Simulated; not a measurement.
Input of a run:

The input input.yaml:

```yaml
crystal:
  lattice:
    - [0.0, 2.9165, 2.9165]
    - [2.9165, 0.0, 2.9165]
    - [2.9165, 2.9165, 0.0]
  atoms:
    - { symbol: Cd, position: [0.0, 0.0, 0.0] }
    - { symbol: S, position: [0.75, 0.75, 0.75] }
kpoints:
  mp_grid: { grid: [8, 8, 8] }
scf:
  occupations: { method: fermi_dirac, width: 0.05 }
hamiltonian:
  xc: pbesol
  pseudopotentials: { kind: all_electron, lapw: { basis_error: 0.001 } }
output:
  forces: true
  stress: true
relax:
  f_tol: 0.01
  max_steps: 60
  cell: { p_target: 20 }
```

Potentials or basis: all-electron LAPW, scalar-relativistic.

Run with:

```sh
$ dft run input.yaml --threads 1 --pin off --max-ram 3072MiB --backend cpu --events-out ev --progress --plain --runs-dir out
```

Task: What does it give for the band gap on the k mesh?

Result: 1.38 eV.

Task: Estimate the relaxed cell.

Result: a = 3.848 Å, b = 3.848 Å, c = 3.848 Å, α = 60.00°, β = 60.00°, γ = 60.00°.

Task: Estimate the relaxed volume.

Result: 20.15 Å³/atom.

Task: Estimate the space group after relaxing (to 0.05 Å).

Result: F-43m (No. 216).

Step by step:
```csv
step,energy change (eV),largest force (eV/Å),volume (Å³)
1,0.0000,0.0000,49.62
2,0.2288,0.0000,42.71
3,0.5781,0.0000,39.50
4,0.4622,0.0000,40.37
5,0.4705,0.0000,40.30
6,0.4705,0.0000,40.30
```

Caveat: the volume moved by over 15 %. A k mesh can miss the band edges.

The PBEsol cell relaxation behind this (2 atoms in its input) took 19 s (wall time) on one thread of Intel Xeon 6975P-C (Granite Rapids), with a peak memory of 0.31 GiB. The host was shared, so the time is rough. The program was a development build.
